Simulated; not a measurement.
## GdAl$_{3}$Pd$_{2}$: input and output of an SCF run

The cell (6 atoms) is GdAl$_{3}$Pd$_{2}$ as a measured crystal structure (space group P6/mmm). Source: COD entry 1523411; the sample's temperature and pressure aren't taken into account, and it need not be the stable phase.

Computed with DFT, PBE, PAW, plane waves, scalar-relativistic.

The input:

```yaml
crystal:
  lattice:
    - [5.392402, 0.0, 0.0]
    - [-2.696201, 4.66995712, 0.0]
    - [0.0, 0.0, 4.1941]
  atoms:
    - { symbol: Gd, position: [0.0, 0.0, 0.0], spin: 7.0, spin_axis: [5.362, 0.0, 4.5] }
    - { symbol: Pd, position: [0.3333333, 0.6666667, 0.0], spin: 1.0, spin_axis: [-0.766, 0.0, 0.643] }
    - { symbol: Pd, position: [0.6666667, 0.3333333, 0.0], spin: 1.0, spin_axis: [0.766, 0.0, 0.643] }
    - { symbol: Al, position: [0.5, 0.0, 0.5] }
    - { symbol: Al, position: [0.5, 0.5, 0.5] }
    - { symbol: Al, position: [0.0, 0.5, 0.5] }
hamiltonian:
  xc: pbe
  pseudopotentials: { kind: paw }
  noncollinear_xc: locally_collinear
basis:
  ecutwfc: 420
kpoints:
  mp_grid: { grid: [3, 3, 4] }
scf:
  occupations: { method: fermi_dirac, width: 0.05 }
  lower_state_search: "off"
  max_iter: 150
output:
  forces: true
  stress: true
magnetization:
  noncollinear: true
```

Launched as:
```sh
dft run input.yaml --threads 4 --pin off --max-ram 9216MiB --backend cpu --events-out ev --progress --plain --runs-dir out
```

What the program printed (shortened):

```
Pseudopotentials: kind: paw
Pseudopotential: Gd, paw, valence charge 18, recommended cutoff 420 eV (normal), Gd.paw
Pseudopotential: Pd, paw, valence charge 18, recommended cutoff 420 eV (normal), Pd.paw
Pseudopotential: Al, paw, valence charge 3, recommended cutoff 420 eV (normal), Al.paw
Functional definition: PBE
Crystal: 6 atoms, lattice volume = 105.617 Å³
Basis set: ecut = 420 eV, 2049 PW (Γ), exchange–correlation on 80×80×60 points (8 copies of the dense FFT grid, shifted against one another)
Bands: 76, of which v1, the nominal top of the filled ones, is band 63 counted from 1 (62 counted from 0)
Symmetry: 12 space group operations + 12 with time reversal
Moments: of one size on atoms that these operations exchange, one fixing the others by the rotation that the starting moments gave each, and all in one plane where the starting moments lie in one or along one axis (crystal.symmetry.detect: false holds none)
k-points: 9 of 36 (time reversal used)
Non-local potential: Gd, projectors of the file, l = 0: 3, l = 1: 2, l = 2: 2, l = 3: 3
Non-local potential: Pd, projectors of the file, l = 0: 2, l = 1: 2, l = 2: 2, l = 3: 1
Non-local potential: Al, projectors of the file, l = 0: 2, l = 1: 2, l = 2: 1
Initial density: superposition of atomic densities (chi_scale 0.1, normalization cell, long waves kept (reshape's long-wave potential 0.00 eV rms))
Starting moments: Σ|m| = 9 μB on 3 of 6 sites
Initial wavefunctions: pseudopotential atomic-orbital guess
Functional: x = pbe(κ = 0.804, μ = 0.2195149727645171), c = pbe(β = 0.06672455060314922)
SCF iter   1: F=—  HF=-24952.372828 eV  |F-HF|=—  |Δ(HF+E_count)|=         —  Δρ=7.65e-1  dr2=1.05e3  dr2_m=2.56e1  ethr=3.10e-3  |M|=1.53e0 ∫|m|=2.61e0 μB  |m|>n=0.0e0 m-floor=0.0e0 τ_xc=4.5e-3  β_m=0.30  ⟨swp⟩=6.7  Hψ=2677  notcnv=0
preconditioner: auto → Kerker (q_TF=auto, 2.503 Å⁻¹)  [metal: Δε(μ)=0.021 eV  Ē_g=6.796 eV  σ=0.050 eV  W_gap=0.10  n_scr=26 (ndim 8)  ℏωp=23.4 eV  f_vac=0.000  D(μ)=5.54/eV (n_scr^D=58)]
spin=Noncollinear: Kerker preconditioning applied to the charge; magnetization (m_x, m_y, m_z) channels mix plain (no charge-response kernel on spin).
SCF iter   2: F=—  HF=-25029.633722 eV  |F-HF|=—  |Δ(HF+E_count)|=    7.73e1  Δρ=7.83e-1  dr2=7.27e2  dr2_m=1.25e1  ethr=3.10e-3  |M|=7.03e-1 ∫|m|=8.33e-1 μB  |m|>n=0.0e0 m-floor=0.0e0 τ_xc=7.5e-3  β_m=0.30  ⟨swp⟩=16.1  Hψ=6067  notcnv=0  defer=19
SCF iter   3: F=—  HF=-24898.035332 eV  |F-HF|=—  |Δ(HF+E_count)|=    1.32e2  Δρ=3.45e-1  dr2=1.30e2  dr2_m=7.59e0  ethr=3.10e-3  |M|=4.26e0 ∫|m|=4.40e0 μB  |m|>n=0.0e0 m-floor=0.0e0 τ_xc=2.8e-3  β_m=0.30  ⟨swp⟩=10.2  Hψ=3467  notcnv=1  defer=20
SCF iter   4: F=—  HF=-24959.581620 eV  |F-HF|=—  |Δ(HF+E_count)|=    6.15e1  Δρ=6.94e-1  dr2=5.85e2  dr2_m=9.66e0  ethr=3.10e-3  |M|=5.73e-1 ∫|m|=8.10e-1 μB  |m|>n=0.0e0 m-floor=0.0e0 τ_xc=2.0e-3  β_m=0.30  ⟨swp⟩=7.8  Hψ=4457  notcnv=0  defer=11
SCF iter   5: F=—  HF=-24892.836406 eV  |F-HF|=—  |Δ(HF+E_count)|=    6.67e1  Δρ=2.76e-1  dr2=2.73e1  dr2_m=3.13e1  ethr=3.10e-3  |M|=5.98e0 ∫|m|=6.08e0 μB  |m|>n=0.0e0 m-floor=0.0e0 τ_xc=4.0e-3  β_m=0.30  ⟨swp⟩=8.4  Hψ=2431  notcnv=0  defer=17
SCF iter   6: F=—  HF=-24895.469087 eV  |F-HF|=—  |Δ(HF+E_count)|=    2.63e0  Δρ=3.22e-1  dr2=1.28e2  dr2_m=9.63e-1  ethr=3.10e-3  |M|=3.28e0 ∫|m|=3.39e0 μB  |m|>n=0.0e0 m-floor=0.0e0 τ_xc=2.4e-3  β_m=0.30  ⟨swp⟩=6.9  Hψ=1969  notcnv=0
SCF iter   7: F=—  HF=-24892.659432 eV  |F-HF|=—  |Δ(HF+E_count)|=    2.81e0  Δρ=2.76e-1  dr2=4.11e-1  dr2_m=3.15e1  ethr=3.10e-3  |M|=6.86e0 ∫|m|=6.95e0 μB  |m|>n=0.0e0 m-floor=0.0e0 τ_xc=9.4e-3  β_m=0.30  ⟨swp⟩=4.6  Hψ=1533  notcnv=0  defer=12
SCF iter   8: F=—  HF=-24894.600614 eV  |F-HF|=—  |Δ(HF+E_count)|=    1.94e0  Δρ=2.01e-1  dr2=3.09e0  dr2_m=1.67e1  ethr=6.53e-4  |M|=7.08e0 ∫|m|=7.15e0 μB  |m|>n=0.0e0 m-floor=0.0e0 τ_xc=4.4e-3  β_m=0.30  ⟨swp⟩=7.3  Hψ=1794  notcnv=0
[... 9 iterations left out ...]
SCF iter  18: F=—  HF=-24895.480493 eV  |F-HF|=—  |Δ(HF+E_count)|=   1.85e-5  Δρ=1.69e-4  dr2=4.83e-5  dr2_m=1.19e-5  ethr=3.42e-7  |M|=7.10e0 ∫|m|=7.25e0 μB  |m|>n=0.0e0 m-floor=0.0e0 τ_xc=1.4e-3  β_m=0.95  ⟨swp⟩=2.2  Hψ=1087  notcnv=0
SCF iter  19: F=—  HF=-24895.480584 eV  |F-HF|=—  |Δ(HF+E_count)|=   9.18e-5  Δρ=1.60e-4  dr2=1.42e-5  dr2_m=1.14e-5  ethr=7.66e-8  |M|=7.10e0 ∫|m|=7.25e0 μB  |m|>n=0.0e0 m-floor=0.0e0 τ_xc=1.6e-3  β_m=0.80  ⟨swp⟩=3.3  Hψ=1312  notcnv=0
SCF iter  20: F=—  HF=-24895.480545 eV  |F-HF|=—  |Δ(HF+E_count)|=   3.97e-5  Δρ=1.03e-4  dr2=1.34e-5  dr2_m=4.20e-6  ethr=2.25e-8  |M|=7.10e0 ∫|m|=7.25e0 μB  |m|>n=0.0e0 m-floor=0.0e0 τ_xc=8.9e-4  β_m=0.90  ⟨swp⟩=2.4  Hψ=1095  notcnv=0
SCF iter  21: F=—  HF=-24895.480535 eV  |F-HF|=—  |Δ(HF+E_count)|=   9.57e-6  Δρ=3.87e-5  dr2=2.05e-6  dr2_m=6.37e-7  ethr=2.13e-8  |M|=7.10e0 ∫|m|=7.25e0 μB  |m|>n=0.0e0 m-floor=0.0e0 τ_xc=5.1e-4  β_m=0.69  ⟨swp⟩=2.2  Hψ=1065  notcnv=0
SCF iter  22: F=—  HF=-24895.480533 eV  |F-HF|=—  |Δ(HF+E_count)|=   1.75e-6  Δρ=2.15e-5  dr2=2.04e-8  dr2_m=1.91e-7  ethr=1.59e-10  |M|=7.10e0 ∫|m|=7.25e0 μB  |m|>n=0.0e0 m-floor=0.0e0 τ_xc=4.2e-4  β_m=0.56  ⟨swp⟩=5.2  Hψ=3606  notcnv=0
SCF iter  23: F=—  HF=-24895.480533 eV  |F-HF|=—  |Δ(HF+E_count)|=   2.81e-8  Δρ=2.02e-5  dr2=4.95e-8  dr2_m=1.70e-7  ethr=3.25e-11  |M|=7.10e0 ∫|m|=7.25e0 μB  |m|>n=0.0e0 m-floor=0.0e0 τ_xc=4.2e-4  β_m=0.44  ⟨swp⟩=8.2  Hψ=3126  notcnv=0
SCF iter  24: F=-24895.480531 eV  HF=-24895.480532 eV  |F-HF|=1.09e-6  |Δ(HF+E_count)|=   1.45e-6  Δρ=8.23e-6  dr2=1.83e-8  dr2_m=2.66e-8  ethr=3.25e-11  |M|=7.10e0 ∫|m|=7.25e0 μB  |m|>n=0.0e0 m-floor=0.0e0 τ_xc=4.4e-4  ⟨swp⟩=7.0  Hψ=2796  notcnv=0
SCF 1 converged in 24 iterations: F = -24895.480531 eV  dr2 = 1.83e-8
  greatest PAW one-centre occupation: 0.999 electrons in one spin orbital (limit 2), on the Pd atom at site 2 (counted from 0), in its partial waves of l = 0
SCF converged after 24 iterations
Stability not checked: this state was not tested for a lower state beside it, because this non-collinear magnet's GGA is evaluated by the locally collinear projection, under which the energy is not smooth in the magnetisation (locally_collinear_gga; see scf.lower_state_search)
Magnetization: |M| = 7.1042 μB,  M = (+5.4395, +0.0000, +4.5696) μB
Absolute magnetization: 7.2482 μB (∫|m|, with the PAW one-centre terms)
  site 0: m = (+5.3630, +0.0000, +4.5055) μB, |m| = 7.0044 μB  (R = 1.28 Å)
  site 1: m = (-0.0112, +0.0000, -0.0094) μB, |m| = 0.0146 μB  (R = 1.08 Å)
  site 2: m = (-0.0112, +0.0000, -0.0094) μB, |m| = 0.0146 μB  (R = 1.08 Å)
  site 3: m = (-0.0066, -0.0000, -0.0056) μB, |m| = 0.0087 μB  (R = 1.08 Å)
  site 4: m = (-0.0066, -0.0000, -0.0056) μB, |m| = 0.0087 μB  (R = 1.08 Å)
  site 5: m = (-0.0066, +0.0000, -0.0056) μB, |m| = 0.0087 μB  (R = 1.08 Å)
Free energy (F): -24895.480531 eV
Harris-Foulkes:  -24895.480532 eV  (|F-HF|=1.09e-6)
Internal energy: -24895.467626 eV  (E = F + TS)
E sigma→0 (E₀):  -24895.474079 eV
Entropy (-TS):   -0.012905 eV (-2.151 meV/atom)
Fermi energy:    13.351959 eV
--- Per-component energies (eV) ---
  E_band       = -479.146448
  E_kinetic    = 1504.198877
  E_local      = -7833.308705  (includes V_loc(G=0)·N_el)
  E_nonlocal   = 749.988516
  E_hartree    = 3320.816054
  E_xc         = -694.049291
  E_vxc        = -768.688180  (∫ρ·V_xc dr)
  E_paw        = -15351.291207  (= ΣΔE_a)
  E_vpaw       = -772.966313  (= ΣTr[D̂ρ^β])
  E_aug_tail   = 0.000406  (compensation charges beyond the density's cutoff)
  E_ewald      = -6591.822276
  E_smearing   = -0.012905  (= −TS)
  E_closure    = -0.000000  (closes the sum)
  Σ components = -24895.480531   (vs F -24895.480531, Δ=0.00e0)
--- Forces (eV/Å), atoms counted from 1 ---
  atom   1  Gd     0.00000000     0.00000000     0.00000000
  atom   2  Pd     0.00000000    -0.00000000     0.00000000
  atom   3  Pd     0.00000000     0.00000000     0.00000000
  atom   4  Al     0.00000000     0.00000065     0.00000000
  atom   5  Al     0.00000057    -0.00000033     0.00000000
  atom   6  Al    -0.00000057    -0.00000033     0.00000000
  max |Σ_I F_I| component: 3.18e-22 eV/Å
--- Stress (GPa, compression-positive) ---
        1.527287       0.000000       0.000000
        0.000000       1.527287       0.000000
        0.000000       0.000000       4.174340
  P = ⅓ Tr σ = 2.4096 GPa (24.096 kbar)
```

With one magnetic atom in the cell its copies can only be parallel; orders in a larger cell may lie lower.

The run took 18 s on 4 threads of Arm Neoverse V2, on a shared host, peak memory 0.78 GiB.
